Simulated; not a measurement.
## ScAs (Fm-3m): electronic heat capacity and spin susceptibility from the density of states

All numbers below come from an electronic-structure code, DFT r2SCAN, scalar-relativistic, plane waves, PAW.

Settings: cutoff 500 eV, Γ-centred mesh 14×14×14 on the computed 2-atom cell, Gaussian smearing of 0.10 eV; no spin polarisation.

Relaxed cell: Fm-3m, a = 5.475 Å, b = 5.475 Å, c = 5.475 Å, α = 90.00°, β = 90.00°, γ = 90.00°, 2 atoms in the primitive cell. Whether it is the stable form of this composition wasn't checked.

The density of states at the Fermi level is 0.207 states/eV in the cell of 2 atoms (1 formula unit; both spins, tetrahedra on a 21×21×21 mesh).

Question: What Sommerfeld coefficient and Pauli susceptibility does this give?

Answer: Per formula unit N(E_F) = 0.207 states/eV. γ = (π²/3) k_B² N(E_F) N_A = 2.357 mJ/(mol K²) per state/eV, so γ = 0.5 mJ/(mol K²), a mole of formula units. χ_P = μ_B² N(E_F) N_A = 3.23×10⁻⁵ emu/mol per state/eV gives 0.7×10⁻⁵ emu/mol. This is the bare band result: a measured γ of the same phase is as a rule larger by a factor 1 + λ from phonons and spin fluctuations, the spin part of χ is larger by the Stoner factor, and a measured χ also holds orbital and core terms. N(E_F) at one energy is sensitive to the mesh where the density of states has sharp peaks.

Cost: 1 run of about 0.49 core-minutes, on Arm Neoverse V2 (shared hosts).